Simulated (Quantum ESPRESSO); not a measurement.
# NaTiO2 (R-3m) in Quantum ESPRESSO: further runs, part 2 of 2

Quantum ESPRESSO 7.5. The steps go on from the part before.

### Step 3. Projected density of states, PBEsol+U

Input file pw.in:

```
&CONTROL
  calculation = 'scf'
  prefix = 'pwscf'
  outdir = './tmp'
  pseudo_dir = './pseudo'
  tprnfor = .true.
  tstress = .true.
  disk_io = 'low'
/
&SYSTEM
  ibrav = 0
  celldm(1) = 8
  nat = 4
  ntyp = 3
  ecutwfc = 45
  ecutrho = 360
  nbnd = 27
  occupations = 'smearing'
  smearing = 'fd'
  degauss = 0.00367493
/
&ELECTRONS
  conv_thr = 8d-10
  electron_maxstep = 120
  mixing_beta = 0.3
/
ATOMIC_SPECIES
Ti    47.8670 ti_pbesol_v1.4.uspp.F.UPF
Na    22.9898 na_pbesol_v1.5.uspp.F.UPF
O     15.9990 o_pbesol_v1.2.uspp.F.UPF
CELL_PARAMETERS alat
  0.3558806527754   0.2054677906754   1.2753396637647
 -0.3558806527754   0.2054677906754   1.2753396637647
  0.0000000000000  -0.4109355813508   1.2753396637647
ATOMIC_POSITIONS crystal
Ti     0.5000000000    0.5000000000    0.5000000000
Na     0.0000000000    0.0000000000    0.0000000000
O      0.2361963900    0.2361963900    0.2361963900
O      0.7638036100    0.7638036100    0.7638036100
K_POINTS automatic
8 8 8 0 0 0
HUBBARD {ortho-atomic}
U Ti-3d 1.0
```

Input file pp_density.in:

```
&INPUTPP
  prefix = 'pwscf'
  outdir = './tmp'
  filplot = 'density.dat'
  plot_num = 0
/
&PLOT
  nfile = 1
  filepp(1) = 'density.dat'
  iflag = 3
  output_format = 6
  fileout = 'density.cube'
/
```

Input file pp_potential.in:

```
&INPUTPP
  prefix = 'pwscf'
  outdir = './tmp'
  filplot = 'potential.dat'
  plot_num = 11
/
&PLOT
  nfile = 1
  filepp(1) = 'potential.dat'
  iflag = 3
  output_format = 6
  fileout = 'potential.cube'
/
```

Input file nscf.in:

```
&CONTROL
  calculation = 'nscf'
  prefix = 'pwscf'
  outdir = './tmp'
  pseudo_dir = './pseudo'
  disk_io = 'low'
/
&SYSTEM
  ibrav = 0
  celldm(1) = 8
  nat = 4
  ntyp = 3
  ecutwfc = 45
  ecutrho = 360
  nbnd = 27
  occupations = 'tetrahedra_opt'
/
&ELECTRONS
  conv_thr = 1d-08
  electron_maxstep = 120
  mixing_beta = 0.3
  startingwfc = 'random'
/
ATOMIC_SPECIES
Ti    47.8670 ti_pbesol_v1.4.uspp.F.UPF
Na    22.9898 na_pbesol_v1.5.uspp.F.UPF
O     15.9990 o_pbesol_v1.2.uspp.F.UPF
CELL_PARAMETERS alat
  0.3558806527754   0.2054677906754   1.2753396637647
 -0.3558806527754   0.2054677906754   1.2753396637647
  0.0000000000000  -0.4109355813508   1.2753396637647
ATOMIC_POSITIONS crystal
Ti     0.5000000000    0.5000000000    0.5000000000
Na     0.0000000000    0.0000000000    0.0000000000
O      0.2361963900    0.2361963900    0.2361963900
O      0.7638036100    0.7638036100    0.7638036100
K_POINTS automatic
12 12 12 0 0 0
HUBBARD {ortho-atomic}
U Ti-3d 1.0
```

Input file projwfc.in:

```
&PROJWFC
  prefix = 'pwscf'
  outdir = './tmp'
  filpdos = 'p'
  Emin = -3
  Emax = 22
  DeltaE = 0.05
/
```

Potentials or basis: GBRV 1.5 PBEsol.

Run with:

```
$ OMP_NUM_THREADS=1 mpirun -n 2 pw.x -nk 2 -in pw.in > pw.out
$ OMP_NUM_THREADS=1 mpirun -n 1 pp.x -in pp_density.in > pp_density.out
$ OMP_NUM_THREADS=1 mpirun -n 1 pp.x -in pp_potential.in > pp_potential.out
$ OMP_NUM_THREADS=1 mpirun -n 2 pw.x -nk 2 -in nscf.in > nscf.out
$ OMP_NUM_THREADS=1 mpirun -n 1 projwfc.x -in projwfc.in > projwfc.out
```

pw.out:

```text
This program is part of the open-source Quantum ESPRESSO suite
     for quantum simulation of materials; please cite
[... 6 lines left out ...]
     using ibrav=0 with symmetry is DISCOURAGED, use correct ibrav instead

     K-points division:     npool     =       2
     Subspace diagonalization in iterative solution of the eigenvalue problem:
     a serial algorithm will be used

     G-vector sticks info
     --------------------
     sticks:   dense  smooth     PW     G-vecs:    dense   smooth      PW
     Sum        1691     841    287                33025    11647    2317

     Using Slab Decomposition

     bravais-lattice index     =            0
     lattice parameter (alat)  =       8.0000  a.u.
     unit-cell volume          =     286.4806 (a.u.)^3
     number of atoms/cell      =            4
     number of atomic types    =            3
     number of electrons       =        33.00
[... 791 lines left out ...]
    -8.6090  -7.7722   4.6521   5.7486   5.7486   6.1204   7.7640   7.7640
    11.8581  11.8581  12.5132  14.7302  14.7302  15.3516  16.0699  18.9483
    25.3904  26.4822  26.4822

     the Fermi energy is    11.6524 ev

!    total energy              =    -279.14796039 Ry
     estimated scf accuracy    <          5.1E-11 Ry
     smearing contrib. (-TS)   =      -0.00130430 Ry
     internal energy E=F+TS    =    -279.14665609 Ry

     The total energy is F=E-TS. E is the sum of the following terms:
     one-electron contribution =    -115.10768564 Ry
     hartree contribution      =      73.30363092 Ry
     xc contribution           =     -46.60351073 Ry
     ewald contribution        =    -190.80328428 Ry
     Hubbard energy            =       0.06419364 Ry

     convergence has been achieved in  12 iterations

     negative rho (up, down):  7.065E-04 0.000E+00

     Forces acting on atoms (cartesian axes, Ry/au):

     atom    1 type  1   force =     0.00000000    0.00000000    0.00000000
     atom    2 type  2   force =     0.00000000    0.00000000    0.00000000
     atom    3 type  3   force =    -0.00000000    0.00000000   -0.00076215
     atom    4 type  3   force =    -0.00000000    0.00000000    0.00076215

     Total force =     0.001078     Total SCF correction =     0.000015

     Computing stress (Cartesian axis) and pressure

     negative rho (up, down):  7.065E-04 0.000E+00
          total   stress  (Ry/bohr**3)                   (kbar)     P=      -26.82
  -0.00034081   0.00000000  -0.00000000          -50.14        0.00       -0.00
   0.00000000  -0.00034081  -0.00000000            0.00      -50.14       -0.00
   0.00000000  -0.00000000   0.00013462            0.00       -0.00       19.80

=------------------------------------------------------------------------------=
   JOB DONE.
=------------------------------------------------------------------------------=
```

pp_density.out:

```text
This program is part of the open-source Quantum ESPRESSO suite
     for quantum simulation of materials; please cite
         "P. Giannozzi et al., J. Phys.:Condens. Matter 21 395502 (2009);
         "P. Giannozzi et al., J. Phys.:Condens. Matter 29 465901 (2017);
         "P. Giannozzi et al., J. Chem. Phys. 152 154105 (2020);
     in publications or presentations arising from this work. More details at

     IMPORTANT: XC functional enforced from input :
     Exchange-correlation= PBESOL
                           (   1   4  10   8   0   0   0)
     Any further DFT definition will be discarded
     Please, verify this is what you really want

     G-vector sticks info
     --------------------
     sticks:   dense  smooth     PW     G-vecs:    dense   smooth      PW
     Sum        1691     841    287                33025    11647    2317

     Using Slab Decomposition

     Check: negative core charge=   -0.000010

     negative rho (up, down):  7.065E-04 0.000E+00

     Calling punch_plot, plot_num =   0
     Writing data to file  density.dat
     Reading data from file  density.dat

     Writing data to be plotted to file density.cube
     Plot Type: 3D                     Output format: Gaussian cube

=------------------------------------------------------------------------------=
   JOB DONE.
=------------------------------------------------------------------------------=
```

What came out:

```yaml
Free_energy: -3798.0015 eV
Pressure: -2.7 GPa
Largest_force: 0.020 eV/Å
Band_gap_on_the_k_mesh: none (metal or under the smearing width)
Loewdin_charges: Ti +1.33; Na +0.71; O -0.93 e
```

Forces in eV/Å, atoms in the order of the input:
```
Ti   0.000  0.000  0.000
Na   0.000  0.000  0.000
O    0.000  0.000 -0.020
O    0.000  0.000  0.020
```

Stress tensor (GPa, compression positive):
```
-5.01  0.00  0.00
 0.00 -5.01  0.00
 0.00  0.00  1.98
```

Levels at points of the mesh, in eV from the Fermi level:
```
              k point  band 14  band 15  band 16  band 17  band 18  band 19  band 20  band 21
   (0.00, 0.00, 0.00)    -4.27    -3.81    -3.81     0.19     0.19     0.81     1.86     3.03
  (0.00, 0.00, -0.50)    -5.72    -5.03    -4.63    -0.45     1.47     1.51     3.13     3.35
 (0.00, -0.50, -0.50)    -5.60    -4.78    -4.63    -0.72     1.47     1.53     3.33     3.37
(-0.50, -0.50, -0.50)    -5.53    -3.89    -3.89     0.21     0.21     0.86     3.08     3.08
```

States per cell in windows of 0.5 eV (zero at the Fermi level; states under -8 eV left out):
```
from (eV)  total  Ti#1 d wfc4  O#3 p wfc2  O#4 p wfc2  Na#2 s wfc3  Ti#1 s wfc3  O#3 s wfc1
     -8.0   0.30         0.04        0.11        0.11         0.01         0.03        0.00
     -7.5   1.20         0.17        0.44        0.44         0.05         0.08        0.01
     -7.0   2.04         0.23        0.81        0.81         0.04         0.06        0.01
     -6.5   0.84         0.11        0.33        0.33         0.02         0.02        0.00
     -6.0   2.94         0.48        1.18        1.18         0.01         0.02        0.01
     -5.5   1.15         0.10        0.50        0.50         0.01         0.01        0.01
     -5.0   2.02         0.08        0.94        0.94         0.01         0.01        0.00
     -4.5   1.29         0.03        0.61        0.61         0.01         0.00        0.00
     -4.0   0.08         0.00        0.04        0.04         0.00         0.00        0.00
     -3.5   0.00         0.00        0.00        0.00         0.00         0.00        0.00
     -3.0   0.00         0.00        0.00        0.00         0.00         0.00        0.00
     -2.5   0.00         0.00        0.00        0.00         0.00         0.00        0.00
     -2.0   0.00         0.00        0.00        0.00         0.00         0.00        0.00
     -1.5   0.00         0.00        0.00        0.00         0.00         0.00        0.00
     -1.0   0.11         0.09        0.01        0.01         0.00         0.00        0.00
     -0.5   0.79         0.66        0.05        0.05         0.00         0.00        0.00
      0.0   1.23         1.08        0.06        0.06         0.00         0.00        0.00
      0.5   1.22         1.05        0.07        0.07         0.01         0.00        0.00
      1.0   2.07         1.89        0.08        0.08         0.01         0.00        0.00
      1.5   0.00         0.00        0.00        0.00         0.00         0.00        0.00
      2.0   0.53         0.29        0.02        0.02         0.12         0.01        0.03
      2.5   1.03         0.71        0.07        0.07         0.08         0.01        0.03
      3.0   2.48         1.84        0.24        0.24         0.04         0.01        0.03
      3.5   0.12         0.02        0.01        0.01         0.04         0.01        0.01
      4.0   0.16         0.02        0.02        0.02         0.07         0.01        0.01
      4.5   0.24         0.03        0.02        0.02         0.11         0.02        0.01
      5.0   0.40         0.03        0.03        0.03         0.17         0.04        0.01
      5.5   0.49         0.03        0.03        0.03         0.19         0.05        0.01
      6.0   0.46         0.02        0.02        0.02         0.13         0.06        0.01
      6.5   0.39         0.01        0.01        0.01         0.05         0.08        0.00
      7.0   0.53         0.01        0.02        0.02         0.06         0.10        0.00
      7.5   0.98         0.02        0.02        0.02         0.17         0.12        0.00
```

Eigenvalues of the final occupation matrices:
| site | spin | trace | eigenvalues |
| --- | --- | --- | --- |
| Ti 1 3d | each | 1.13 | 0.20 0.20 0.24 0.24 0.24 |

Caveat: an odd number of electrons without spin polarisation forces a metal; a magnetic or distorted state may lie lower; U without spin polarisation on a metal has little footing.

### Step 4. Projected density of states, PBEsol+U

Changes to pw.in since step 3:

```diff
@@ -42,2 +42,2 @@
 HUBBARD {ortho-atomic}
-U Ti-3d 1.0
+U Ti-3d 2.0
```

Changes to nscf.in since step 3:

```diff
@@ -39,2 +39,2 @@
 HUBBARD {ortho-atomic}
-U Ti-3d 1.0
+U Ti-3d 2.0
```

projwfc.in is that of step 3.

Run with:

```
$ OMP_NUM_THREADS=1 mpirun -n 2 pw.x -nk 2 -in pw.in > pw.out
$ OMP_NUM_THREADS=1 mpirun -n 2 pw.x -nk 2 -in nscf.in > nscf.out
$ OMP_NUM_THREADS=1 mpirun -n 1 projwfc.x -in projwfc.in > projwfc.out
```

It converged, with:

```yaml
Free_energy: -3797.1322 eV
Pressure: -2.0 GPa
Largest_force: 0.006 eV/Å
Band_gap_on_the_k_mesh: none (metal or under the smearing width)
Loewdin_charges: Ti +1.36; Na +0.71; O -0.95 e
```

Forces in eV/Å, atoms in the order of the input:
```
Ti   0.000  0.000  0.000
Na   0.000  0.000  0.000
O    0.000  0.000  0.006
O    0.000  0.000 -0.006
```

Stress tensor (GPa, compression positive):
```
-4.15  0.00  0.00
 0.00 -4.15  0.00
 0.00  0.00  2.38
```

Levels at points of the mesh, in eV from the Fermi level:
| k point | band 13 | band 14 | band 15 | band 16 | band 17 | band 18 | band 19 | band 20 | band 21 | band 22 |
| --- | --- | --- | --- | --- | --- | --- | --- | --- | --- | --- |
| (0.00, 0.00, 0.00) | -5.99 | -4.35 | -3.90 | -3.90 | 0.20 | 0.20 | 0.80 | 1.75 | 3.02 | 3.02 |
| (0.00, 0.00, -0.50) | -5.97 | -5.78 | -5.12 | -4.72 | -0.45 | 1.47 | 1.50 | 3.12 | 3.33 | 6.74 |
| (0.00, -0.50, -0.50) | -5.77 | -5.66 | -4.87 | -4.73 | -0.72 | 1.47 | 1.52 | 3.31 | 3.35 | 5.09 |
| (-0.50, -0.50, -0.50) | -5.95 | -5.62 | -3.98 | -3.98 | 0.21 | 0.21 | 0.85 | 3.07 | 3.07 | 3.61 |

States per cell in windows of 0.5 eV (zero at the Fermi level; states under -8 eV left out):
```
from (eV)  total  Ti#1 d wfc4  O#3 p wfc2  O#4 p wfc2  Na#2 s wfc3  Ti#1 s wfc3  O#3 s wfc1
     -8.0   0.53         0.07        0.19        0.19         0.02         0.05        0.00
     -7.5   1.38         0.19        0.51        0.51         0.06         0.07        0.01
     -7.0   1.93         0.20        0.78        0.78         0.03         0.05        0.01
     -6.5   1.00         0.14        0.40        0.40         0.02         0.02        0.00
     -6.0   3.14         0.50        1.28        1.28         0.01         0.02        0.01
     -5.5   1.25         0.07        0.56        0.56         0.01         0.01        0.00
     -5.0   1.90         0.07        0.89        0.89         0.01         0.00        0.00
     -4.5   0.76         0.02        0.37        0.37         0.00         0.00        0.00
     -4.0   0.00         0.00        0.00        0.00         0.00         0.00        0.00
     -3.5   0.00         0.00        0.00        0.00         0.00         0.00        0.00
     -3.0   0.00         0.00        0.00        0.00         0.00         0.00        0.00
     -2.5   0.00         0.00        0.00        0.00         0.00         0.00        0.00
     -2.0   0.00         0.00        0.00        0.00         0.00         0.00        0.00
     -1.5   0.00         0.00        0.00        0.00         0.00         0.00        0.00
     -1.0   0.20         0.16        0.01        0.01         0.00         0.00        0.00
     -0.5   0.87         0.73        0.05        0.05         0.00         0.01        0.00
      0.0   1.23         1.09        0.05        0.05         0.00         0.00        0.00
      0.5   1.19         1.04        0.06        0.06         0.01         0.00        0.00
      1.0   2.36         2.19        0.07        0.07         0.01         0.00        0.00
      1.5   0.05         0.02        0.00        0.00         0.02         0.00        0.00
      2.0   0.61         0.34        0.03        0.03         0.13         0.01        0.03
      2.5   1.66         1.20        0.14        0.14         0.08         0.01        0.03
      3.0   1.89         1.41        0.17        0.17         0.03         0.01        0.03
      3.5   0.13         0.02        0.01        0.01         0.05         0.01        0.01
      4.0   0.18         0.03        0.02        0.02         0.07         0.02        0.01
      4.5   0.28         0.03        0.02        0.02         0.13         0.03        0.01
      5.0   0.45         0.04        0.03        0.03         0.18         0.04        0.01
      5.5   0.50         0.03        0.02        0.02         0.18         0.05        0.01
      6.0   0.44         0.02        0.02        0.02         0.10         0.07        0.00
      6.5   0.41         0.01        0.01        0.01         0.04         0.09        0.00
      7.0   0.69         0.01        0.02        0.02         0.12         0.11        0.00
      7.5   0.91         0.02        0.02        0.02         0.13         0.13        0.00
```

Eigenvalues of the final occupation matrices:
| site | spin | trace | eigenvalues |
| --- | --- | --- | --- |
| Ti 1 3d | each | 1.12 | 0.20 0.20 0.24 0.24 0.24 |

Caveat: an odd number of electrons without spin polarisation forces a metal; a magnetic or distorted state may lie lower; U without spin polarisation on a metal has little footing.

### Step 5. Summary

| level | U | mixing beta | gap on the mesh (eV) | pressure (GPa) | largest force (eV/Å) |
| --- | --- | --- | --- | --- | --- |
| PBEsol | - | 0.5 | none | -3.4 | 0.04 |
| PBEsol+U | Ti d U = 1 eV | 0.3 | none | -2.7 | 0.02 |
| PBEsol+U | Ti d U = 2 eV | 0.3 | none | -2.0 | 0.01 |

Alike in all rows: task projected density of states; potentials or basis GBRV 1.5 PBEsol; no spin polarisation; cell as given; k mesh 8 × 8 × 8; cutoff (eV) 612; smearing fermi-dirac 0.05 eV.

Every run on the cell as given and a fine mesh finds a metal. The pressure there spans -3.4 GPa (PBEsol) to -2.0 GPa (PBEsol+U); a positive pressure means that this level wants a larger cell, a negative one a smaller.

Caveats: an odd number of electrons without spin polarisation forces a metal; a magnetic or distorted state may lie lower; U without spin polarisation on a metal has little footing (some runs); semilocal functionals often make such compounds metallic where correlation or magnetic order opens a gap, which also shifts bond lengths (some runs).

Total energies depend on the potentials used, so only differences within one code and one set of settings carry meaning.
